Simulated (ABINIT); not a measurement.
# CrN (F-43m) in ABINIT: a series of runs

The runs below take CrN through equation of state, with LDA, PBEsol.

Program: ABINIT 10.8.3 (patched build). These are calculated values, not measurements. Logs are shortened: lines on timing, memory, paths and dates and some standing lists are left out, and cuts for length are marked. The log counts tension as positive stress, the text compression.

**1. The crystal as given**

Symmetry: F-43m, No. 216, cubic system. Conventional cell: a = 4.400 Å, b = 4.400 Å, c = 4.400 Å, α = 90.00°, β = 90.00°, γ = 90.00°. Cr (site symmetry -43m) is surrounded by 4 N at 1.91 Å. N (site symmetry -43m) has 4 Cr at 1.91 Å as nearest neighbours.

The cell comes from a database or a generator and needn't be the stable form of this composition.

**2. Equation of state, LDA, collinear spin, ferromagnetic start**

File run.abi:

```
ndtset 7
getwfk -1
scalecart1 3*0.9795861087
scalecart2 3*0.9864848297
scalecart3 3*0.9932883884
scalecart4 3*1.0000000000
scalecart5 3*1.0066227096
scalecart6 3*1.0131594038
scalecart7 3*1.0196128224

pp_dirpath "./"
pseudos "Cr.LDA_PW-JTH.xml, N.LDA_PW-JTH.xml"

acell 3*1.0
rprim
     0.0000000000     4.1571295488     4.1571295488
     4.1571295488     0.0000000000     4.1571295488
     4.1571295488     4.1571295488     0.0000000000
ntypat 2
znucl 24 7
natom 2
typat 1 2
xred
     0.7500000000     0.7500000000     0.7500000000
     0.0000000000     0.0000000000     0.0000000000

ecut 26.0
pawecutdg 48.0

kptopt 1
ngkpt 10 10 10
nshiftk 1
shiftk 0.0 0.0 0.0

ixc 7

nband 15
occopt 3
tsmear 0.05 eV

nsppol 2
spinat
     0.0000000000     0.0000000000     3.0000000000
     0.0000000000     0.0000000000     0.0000000000

nstep 100
tolvrs 1.0e-9

iomode 3
prtwf 1
prtden 0
prteig 0
prtebands 0
enunit 1
```

Potentials or basis: JTH PAW LDA v2.0.

The run is started by

```bash
> abinit run.abi > log 2>&1
```

run.abo:

```text
.Version 10.8.3 of ABINIT
 DATASET    1 : space group F-4 3 m (#216); Bravais cF (face-center cubic)
================================================================================
 Values of the parameters that define the memory need for DATASET  1.
     intxc =       0    ionmov =       0      iscf =      17    lmnmax =      18
     lnmax =       6     mgfft =      30  mpssoang =       3    mqgrid =    3001
     natom =       2  nloc_mem =       2    nspden =       2   nspinor =       1
    nsppol =       2      nsym =      24    n1xccc =       1    ntypat =       2
    occopt =       3   xclevel =       1
       mpw =         881          nfft =       27000          nkpt =          47
 PAW method is used; the additional fine FFT grid is defined by:
   mgfftf=        36    nfftf =     46656
================================================================================
================================================================================
[... 71 lines left out ...]
 DATASET    7 : space group F-4 3 m (#216); Bravais cF (face-center cubic)
================================================================================
 Values of the parameters that define the memory need for DATASET  7.
     intxc =       0    ionmov =       0      iscf =      17    lmnmax =      18
     lnmax =       6     mgfft =      30  mpssoang =       3    mqgrid =    3001
     natom =       2  nloc_mem =       2    nspden =       2   nspinor =       1
    nsppol =       2      nsym =      24    n1xccc =       1    ntypat =       2
    occopt =       3   xclevel =       1
       mpw =         975          nfft =       27000          nkpt =          47
 PAW method is used; the additional fine FFT grid is defined by:
   mgfftf=        40    nfftf =     64000
================================================================================
================================================================================

--------------------------------------------------------------------------------
------------- Echo of variables that govern the present computation ------------
--------------------------------------------------------------------------------
 -outvars: echo values of preprocessed input variables --------
            acell      1.0000000000E+00  1.0000000000E+00  1.0000000000E+00 Bohr
              amu      5.19961000E+01  1.40067400E+01
             ecut      2.60000000E+01 Hartree
           enunit           1
           getwfk          -1
              ixc           7
           jdtset        1    2    3    4    5    6    7
         kptrlatt       10    0    0      0   10    0      0    0   10
          kptrlen1     5.75905431E+01
          kptrlen2     5.79961237E+01
          kptrlen3     5.83961096E+01
          kptrlen4     5.87906899E+01
          kptrlen5     5.91800436E+01
          kptrlen6     5.95643403E+01
          kptrlen7     5.99437412E+01
            natom           2
            nband          15
           ndtset           7
            ngfft          30      30      30
          ngfftdg1         36      36      36
          ngfftdg2         40      40      40
          ngfftdg3         40      40      40
          ngfftdg4         40      40      40
          ngfftdg5         40      40      40
          ngfftdg6         40      40      40
          ngfftdg7         40      40      40
             nkpt          47
           nspden           2
           nsppol           2
            nstep         100
             nsym          24
           ntypat           2
           occopt           3
        pawecutdg      4.80000000E+01 Hartree
           prtden           0
        prtebands           0
           prteig           0
            rprim1     0.0000000000E+00  4.0722663581E+00  4.0722663581E+00
                       4.0722663581E+00  0.0000000000E+00  4.0722663581E+00
                       4.0722663581E+00  4.0722663581E+00  0.0000000000E+00
            rprim2     0.0000000000E+00  4.1009452350E+00  4.1009452350E+00
                       4.1009452350E+00  0.0000000000E+00  4.1009452350E+00
                       4.1009452350E+00  4.1009452350E+00  0.0000000000E+00
            rprim3     0.0000000000E+00  4.1292285099E+00  4.1292285099E+00
                       4.1292285099E+00  0.0000000000E+00  4.1292285099E+00
                       4.1292285099E+00  4.1292285099E+00  0.0000000000E+00
            rprim4     0.0000000000E+00  4.1571295488E+00  4.1571295488E+00
                       4.1571295488E+00  0.0000000000E+00  4.1571295488E+00
                       4.1571295488E+00  4.1571295488E+00  0.0000000000E+00
            rprim5     0.0000000000E+00  4.1846610106E+00  4.1846610106E+00
                       4.1846610106E+00  0.0000000000E+00  4.1846610106E+00
                       4.1846610106E+00  4.1846610106E+00  0.0000000000E+00
            rprim6     0.0000000000E+00  4.2118348952E+00  4.2118348952E+00
                       4.2118348952E+00  0.0000000000E+00  4.2118348952E+00
                       4.2118348952E+00  4.2118348952E+00  0.0000000000E+00
            rprim7     0.0000000000E+00  4.2386625923E+00  4.2386625923E+00
                       4.2386625923E+00  0.0000000000E+00  4.2386625923E+00
                       4.2386625923E+00  4.2386625923E+00  0.0000000000E+00
          spgroup         216
           spinat      0.0000000000E+00  0.0000000000E+00  3.0000000000E+00
                       0.0000000000E+00  0.0000000000E+00  0.0000000000E+00
           tolvrs      1.00000000E-09
           tsmear      1.83746611E-03 Hartree
            typat      1  2
           useylm           1
           xangst1     3.2324258279E+00  3.2324258279E+00  3.2324258279E+00
                       0.0000000000E+00  0.0000000000E+00  0.0000000000E+00
           xangst2     3.2551901401E+00  3.2551901401E+00  3.2551901401E+00
                       0.0000000000E+00  0.0000000000E+00  0.0000000000E+00
           xangst3     3.2776404368E+00  3.2776404368E+00  3.2776404368E+00
                       0.0000000000E+00  0.0000000000E+00  0.0000000000E+00
           xangst4     3.2997873278E+00  3.2997873278E+00  3.2997873278E+00
                       0.0000000000E+00  0.0000000000E+00  0.0000000000E+00
           xangst5     3.3216408610E+00  3.3216408610E+00  3.3216408610E+00
                       0.0000000000E+00  0.0000000000E+00  0.0000000000E+00
           xangst6     3.3432105617E+00  3.3432105617E+00  3.3432105617E+00
                       0.0000000000E+00  0.0000000000E+00  0.0000000000E+00
           xangst7     3.3645054706E+00  3.3645054706E+00  3.3645054706E+00
                       0.0000000000E+00  0.0000000000E+00  0.0000000000E+00
            xcart1     6.1083995371E+00  6.1083995371E+00  6.1083995371E+00
                       0.0000000000E+00  0.0000000000E+00  0.0000000000E+00
            xcart2     6.1514178525E+00  6.1514178525E+00  6.1514178525E+00
                       0.0000000000E+00  0.0000000000E+00  0.0000000000E+00
            xcart3     6.1938427648E+00  6.1938427648E+00  6.1938427648E+00
                       0.0000000000E+00  0.0000000000E+00  0.0000000000E+00
            xcart4     6.2356943232E+00  6.2356943232E+00  6.2356943232E+00
                       0.0000000000E+00  0.0000000000E+00  0.0000000000E+00
            xcart5     6.2769915159E+00  6.2769915159E+00  6.2769915159E+00
                       0.0000000000E+00  0.0000000000E+00  0.0000000000E+00
            xcart6     6.3177523428E+00  6.3177523428E+00  6.3177523428E+00
                       0.0000000000E+00  0.0000000000E+00  0.0000000000E+00
            xcart7     6.3579938885E+00  6.3579938885E+00  6.3579938885E+00
                       0.0000000000E+00  0.0000000000E+00  0.0000000000E+00
             xred      7.5000000000E-01  7.5000000000E-01  7.5000000000E-01
                       0.0000000000E+00  0.0000000000E+00  0.0000000000E+00
            znucl       24.00000    7.00000

================================================================================

 chkinp: Checking input parameters for consistency, jdtset=   1.

 chkinp: Checking input parameters for consistency, jdtset=   2.

 chkinp: Checking input parameters for consistency, jdtset=   3.

 chkinp: Checking input parameters for consistency, jdtset=   4.
[... 34 lines left out ...]
 getcut : COMMENT -
  Note that boxcut > 2.2 ; recall that boxcut=Gcut(box)/Gcut(sphere) = 2
  is sufficient for exact treatment of convolution.
  Such a large boxcut is a waste : you could raise ecut
  e.g. ecut=   33.551655 Hartrees makes boxcut=2

 Fine grid specifications (used for densities):

 getcut: wavevector=  0.0000  0.0000  0.0000  ngfft=  36  36  36
         ecut(hartree)=     48.000   => boxcut(ratio)=   2.00431

--- Pseudopotential description ------------------------------------------------
- pspini: atom type   1  psp file is ./Cr.LDA_PW-JTH.xml
 Pseudopotential format is: paw10
 basis_size (lnmax)=  6 (lmn_size= 18), orbitals=   0   0   1   1   2   2
 Spheres core radius: rc_sph= 2.10817612
 Shapefunction is SIN type: shapef(r)=[sin(pi*r/rshp)/(pi*r/rshp)]**2
 Radius for shape functions =  1.80035846
 Compensation charge density is not taken into account in XC energy/potential

- pspini: atom type   2  psp file is ./N.LDA_PW-JTH.xml
 Pseudopotential format is: paw10
 basis_size (lnmax)=  4 (lmn_size=  8), orbitals=   0   0   1   1
 Spheres core radius: rc_sph= 1.20497474
 Shapefunction is SIN type: shapef(r)=[sin(pi*r/rshp)/(pi*r/rshp)]**2
 Radius for shape functions =  1.00243812
 Compensation charge density is not taken into account in XC energy/potential

   5.63494921E+02                                ecore*ucvol(ha*bohr**3)
--------------------------------------------------------------------------------

================================================================================

--- !BeginCycle
iteration_state: {dtset: 1, }
solver: {iscf: 17, nstep: 100, nline: 4, wfoptalg: 10, }
tolerances: {tolvrs: 1.00E-09, }
...

     iter   Etot(hartree)      deltaE(h)  residm     nres2   difmagsph maxmagsph
 ETOT  1  -97.022022673039    -9.702E+01 4.811E+00 3.100E+02 9.589E-01 9.589E-01
 ETOT  2  -98.662565009152    -1.641E+00 2.057E-01 1.242E+03 3.617E-01 5.972E-01
 ETOT  3  -97.566339805893     1.096E+00 3.486E-01 3.296E+01 6.045E-01 1.202E+00
 ETOT  4  -97.597836250097    -3.150E-02 3.888E-02 8.825E+00 1.126E-01 1.314E+00
 ETOT  5  -97.596199790219     1.636E-03 2.175E-02 1.965E+00 1.284E-02 1.327E+00
 ETOT  6  -97.595624372884     5.754E-04 2.022E-02 4.873E-01 1.152E-02 1.339E+00
 ETOT  7  -97.595701143176    -7.677E-05 8.857E-03 5.287E-01 1.914E-02 1.319E+00
 ETOT  8  -97.595486791274     2.144E-04 4.345E-03 1.266E-01 2.333E-02 1.296E+00
 ETOT  9  -97.595461638759     2.515E-05 5.689E-04 4.010E-03 2.952E-02 1.267E+00
 ETOT 10  -97.595460411104     1.228E-06 2.119E-04 3.520E-03 5.383E-03 1.261E+00
 ETOT 11  -97.595460508948    -9.784E-08 3.509E-05 2.077E-04 1.651E-03 1.263E+00
[... 1353 lines left out ...]
 Cartesian components of stress tensor (hartree/bohr^3)
  sigma(1 1)=  8.06154735E-04  sigma(3 2)=  0.00000000E+00
  sigma(2 2)=  8.06154735E-04  sigma(3 1)=  0.00000000E+00
  sigma(3 3)=  8.06154735E-04  sigma(2 1)=  0.00000000E+00

-Cartesian components of stress tensor (GPa)         [Pressure= -2.3718E+01 GPa]
- sigma(1 1)=  2.37178912E+01  sigma(3 2)=  0.00000000E+00
- sigma(2 2)=  2.37178912E+01  sigma(3 1)=  0.00000000E+00
- sigma(3 3)=  2.37178912E+01  sigma(2 1)=  0.00000000E+00

== END DATASET(S) ==============================================================
================================================================================

 -outvars: echo values of variables after computation  --------
            acell      1.0000000000E+00  1.0000000000E+00  1.0000000000E+00 Bohr
           etotal1    -9.7595460860E+01
           etotal2    -9.7594793197E+01
           etotal3    -9.7593784419E+01
           etotal4    -9.7592447873E+01
           etotal5    -9.7590803650E+01
           etotal6    -9.7588893165E+01
           etotal7    -9.7586719215E+01
            fcart1     6.4571816269E-32  3.2285908135E-31 -1.9371544881E-31
                      -6.4571816269E-32 -3.2285908135E-31  1.9371544881E-31
            fcart2    -0.0000000000E+00 -0.0000000000E+00 -0.0000000000E+00
                      -0.0000000000E+00 -0.0000000000E+00 -0.0000000000E+00
            fcart3    -0.0000000000E+00 -0.0000000000E+00 -0.0000000000E+00
                      -0.0000000000E+00 -0.0000000000E+00 -0.0000000000E+00
            fcart4    -0.0000000000E+00 -0.0000000000E+00 -0.0000000000E+00
                      -0.0000000000E+00 -0.0000000000E+00 -0.0000000000E+00
            fcart5    -2.5134999887E-31 -6.2837499718E-32  2.5134999887E-31
                       2.5134999887E-31  6.2837499718E-32 -2.5134999887E-31
            fcart6     2.1851229824E-31  9.3648127818E-32 -4.6824063909E-31
                      -2.1851229824E-31 -9.3648127818E-32  4.6824063909E-31
            fcart7    -0.0000000000E+00 -0.0000000000E+00 -0.0000000000E+00
                      -0.0000000000E+00 -0.0000000000E+00 -0.0000000000E+00
            rprim1     0.0000000000E+00  4.0722663581E+00  4.0722663581E+00
[... 30 lines left out ...]
           strten6     7.1545248812E-04  7.1545248812E-04  7.1545248812E-04
                       0.0000000000E+00  0.0000000000E+00  0.0000000000E+00
           strten7     8.0615473495E-04  8.0615473495E-04  8.0615473495E-04
                       0.0000000000E+00  0.0000000000E+00  0.0000000000E+00
           xangst1     3.2324258279E+00  3.2324258279E+00  3.2324258279E+00
                       0.0000000000E+00  0.0000000000E+00  0.0000000000E+00
           xangst2     3.2551901401E+00  3.2551901401E+00  3.2551901401E+00
                       0.0000000000E+00  0.0000000000E+00  0.0000000000E+00
           xangst3     3.2776404368E+00  3.2776404368E+00  3.2776404368E+00
                       0.0000000000E+00  0.0000000000E+00  0.0000000000E+00
           xangst4     3.2997873278E+00  3.2997873278E+00  3.2997873278E+00
                       0.0000000000E+00  0.0000000000E+00  0.0000000000E+00
           xangst5     3.3216408610E+00  3.3216408610E+00  3.3216408610E+00
                       0.0000000000E+00  0.0000000000E+00  0.0000000000E+00
           xangst6     3.3432105617E+00  3.3432105617E+00  3.3432105617E+00
                       0.0000000000E+00  0.0000000000E+00  0.0000000000E+00
           xangst7     3.3645054706E+00  3.3645054706E+00  3.3645054706E+00
                       0.0000000000E+00  0.0000000000E+00  0.0000000000E+00
             xred      7.5000000000E-01  7.5000000000E-01  7.5000000000E-01
                       0.0000000000E+00  0.0000000000E+00  0.0000000000E+00
 Calculation completed.
```

Run time: 5.5 min. Hardware: 1 thread of Arm Neoverse V2, shared host; peak memory 0.15 GiB.

Results:

- Equilibrium volume: 9.75 Å³/atom (rough: see the caveat)
- Bulk modulus: 193 GPa (rough)

Energy against volume, from the lowest point:
```tsv
volume (Å³/atom)	energy (meV/atom)
10.007	0.00
10.220	9.08
10.433	22.81
10.646	40.99
10.859	63.36
11.072	89.36
11.285	118.94
```

Caveat: pressures at fixed basis lie under the slope of the energies; the fit is doubtful: noisy points or a state that changes with volume; the minimum lies near or beyond the end of the volumes run.

[end of part 1 of 2]
